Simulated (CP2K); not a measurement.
An input for CP2K 2026.2 (YbAl3):

ybal3_eos.inp

```
&GLOBAL
  PROJECT ybal3_eos
  RUN_TYPE ENERGY_FORCE
  PRINT_LEVEL LOW
&END GLOBAL
&FORCE_EVAL
  METHOD QS
  STRESS_TENSOR ANALYTICAL
  &DFT
    BASIS_SET_FILE_NAME BASIS_MOLOPT_UCL
    BASIS_SET_FILE_NAME BASIS_MOLOPT_UZH
    POTENTIAL_FILE_NAME GTH_POTENTIALS
    UKS T
    MULTIPLICITY 2
    &MGRID
      CUTOFF 450
      REL_CUTOFF 60
      NGRIDS 5
    &END MGRID
    &QS
      METHOD GPW
      EPS_DEFAULT 1.0E-10
    &END QS
    &KPOINTS
      SCHEME MONKHORST-PACK 6 6 6
      GAMMA_CENTERED T
      SYMMETRY T
      SYMMETRY_BACKEND SPGLIB
    &END KPOINTS
    &SCF
      SCF_GUESS ATOMIC
      EPS_SCF 1.0E-6
      MAX_SCF 150
      ADDED_MOS 19 20
      CHOLESKY OFF
      EPS_EIGVAL 1.0E-7
      &DIAGONALIZATION ON
        ALGORITHM STANDARD
      &END DIAGONALIZATION
      &MIXING ON
        METHOD PULAY_MIXING
        ALPHA 0.4
        BETA 1.5
        NBUFFER 6
      &END MIXING
      &SMEAR ON
        METHOD FERMI_DIRAC
        ELECTRONIC_TEMPERATURE [K] 580.226
      &END SMEAR
    &END SCF
    &XC
      &XC_FUNCTIONAL
        &LDA_X
        &END LDA_X
        &LDA_C_PW
        &END LDA_C_PW
      &END XC_FUNCTIONAL
    &END XC
    &PRINT
      &KPOINTS ON
      &END KPOINTS
      &MULLIKEN ON
      &END MULLIKEN
      &MO ON
        ENERGIES T
        OCCUPATION_NUMBERS T
        &EACH
          QS_SCF 0
        &END EACH
        ADD_LAST NUMERIC
      &END MO
    &END PRINT
  &END DFT
  &SUBSYS
    &CELL
      ABC 4.2921000000 4.2921000000 4.2921000000
      ALPHA_BETA_GAMMA 90.0000000000 90.0000000000 90.0000000000
      PERIODIC XYZ
    &END CELL
    &COORD
      Yb  0.0000000000 0.0000000000 0.0000000000
      Al  2.1460500000 0.0000000000 2.1460500000
      Al  2.1460500000 2.1460500000 0.0000000000
      Al  0.0000000000 2.1460500000 2.1460500000
    &END COORD
    &KIND Yb
      BASIS_SET DZVP-MOLOPT-SR-GTH-q24
      POTENTIAL GTH-PADE-q24
      MAGNETIZATION 1.0
    &END KIND
    &KIND Al
      BASIS_SET DZVP-MOLOPT-PBE-GTH-q3
      POTENTIAL GTH-PADE-q3
    &END KIND
    &PRINT
      &ATOMIC_COORDINATES ON
      &END ATOMIC_COORDINATES
      &CELL ON
      &END CELL
      &SYMMETRY ON
      &END SYMMETRY
    &END PRINT
  &END SUBSYS
  &PRINT
    &FORCES ON
    &END FORCES
    &STRESS_TENSOR ON
    &END STRESS_TENSOR
  &END PRINT
&END FORCE_EVAL
```

Potentials or basis: GTH_POTENTIALS Yb GTH-PADE-q24, Al GTH-PADE-q3; DZVP-MOLOPT-SR-GTH, DZVP-MOLOPT-PBE-GTH basis.

The run is started by

```sh
$ OMP_NUM_THREADS=1 mpirun -n 4 cp2k.psmp -i ybal3_eos.inp -o ybal3_eos.out
```

Problem. Does this run start?

Solution. The run stopped without a result. It printed:

ybal3_eos.out:

```text

 CP2K| version string:                                       CP2K version 2026.2
 CP2K| Input file name                                             ybal3_eos.inp

 GLOBAL| Force Environment number                                              1
 GLOBAL| Basis set file name                                    BASIS_MOLOPT_UCL
 GLOBAL| Potential file name                                      GTH_POTENTIALS
 GLOBAL| MM Potential file name                                     MM_POTENTIAL
 GLOBAL| Coordinate file name                                      __STD_INPUT__
 GLOBAL| Method name                                                        CP2K
[... 36 lines left out ...]
 *******************************************************************************
 *   ___                                                                       *
 *  /   \                                                                      *
 * [ABORT]                                                                     *
 *  \___/        Magnetization value cannot be imposed for this atom type      *
 *    |                                                                        *
 *  O/|                                                                        *
 * /| |                                                                        *
 * / \                                                    qs_kind_types.F:3524 *
 *******************************************************************************

 ===== Routine Calling Stack =====

            1 CP2K
```

Cost: the LDA single point behind this (4 atoms in its input) lasted 1.1 s of wall time on 4 MPI ranks of Intel Xeon 6975P-C (Granite Rapids). The host was shared with other jobs, which can slow a run.
